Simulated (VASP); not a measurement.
Crystal: SrCu2As2.

```
CELL_PARAMETERS angstrom
-2.09277 2.09277 5.41093
2.09277 -2.09277 5.41093
2.09277 2.09277 -5.41093
ATOMIC_POSITIONS crystal
Sr 0.00000 0.00000 0.00000
As 0.37027 0.37027 0.00000
As 0.62973 0.62973 0.00000
Cu 0.75000 0.25000 0.50000
Cu 0.25000 0.75000 0.50000
```

The cell is a database's computed one.

```yaml
Program: VASP 6.6.1
Task: relaxation of cell and atoms
Functional: revPBE
Potentials_or_basis: VASP PAW PBE potentials, release 64 (Sr_sv, As, Cu)
Cutoff: 600 eV
k_mesh: 7 × 7 × 7
Occupations: fermi-dirac, width 0.05 eV
Spin: no spin polarisation
```

At the start: pressure 4.3 GPa; volume 18.96 Å³/atom.

How do energy, volume and symmetry change on relaxing?

Over 15 steps the energy falls by 14.5 meV/atom and the volume is 20.04 Å³/atom (+5.7 %); space group I4/mmm (No. 139, to 0.05 Å).

Step by step:
| step | energy change (eV) | largest force (eV/Å) | pressure (GPa) | volume (Å³) |
| --- | --- | --- | --- | --- |
| 1 | 0.0000 | 0.2577 | 4.29 | 94.79 |
| 2 | -0.0624 | 0.0850 | -1.10 | 101.94 |
| 3 | -0.0694 | 0.0103 | 0.11 | 100.11 |
| 4 | -0.0693 | 0.0180 | -0.14 | 100.28 |
| 5 | -0.0703 | 0.0195 | -0.14 | 100.31 |
| 6 | -0.0720 | 0.0249 | -0.12 | 100.38 |
| 7 | -0.0717 | 0.0426 | -0.08 | 100.49 |
| 8 | -0.0725 | 0.0291 | -0.11 | 100.43 |
| 9 | -0.0726 | 0.0012 | 0.16 | 100.07 |
| 10 | -0.0726 | 0.0123 | 0.03 | 100.20 |
| 11 | -0.0726 | 0.0127 | 0.05 | 100.21 |
| 12 | -0.0726 | 0.0218 | -0.05 | 100.32 |
| 13 | -0.0726 | 0.0141 | -0.05 | 100.23 |
| 14 | -0.0726 | 0.0132 | -0.03 | 100.21 |
| 15 | -0.0726 | 0.0090 | -0.01 | 100.20 |

Final structure:
```yaml
crystal:
  lattice:
    - [-2.11429, 2.11429, 5.60379]
    - [2.11429, -2.11429, 5.60379]
    - [2.11429, 2.11429, -5.60379]
  atoms:
    - { symbol: Sr, position: [0.00000, 0.00000, 0.00000] }
    - { symbol: As, position: [0.37078, 0.37078, 0.00000] }
    - { symbol: As, position: [0.62922, 0.62922, 0.00000] }
    - { symbol: Cu, position: [0.75000, 0.25000, 0.50000] }
    - { symbol: Cu, position: [0.25000, 0.75000, 0.50000] }
```

Caveat: the PAW data sets were made with another functional, which shifts forces and pressure a little.

Timing: the revPBE cell relaxation behind this (5 atoms in its input) took 25 min of wall time on one MPI rank of Intel Xeon 6975P-C (Granite Rapids). The command was `mpirun -np 1 vasp_std > vasp.out`. The host was shared with other jobs, which can slow a run.
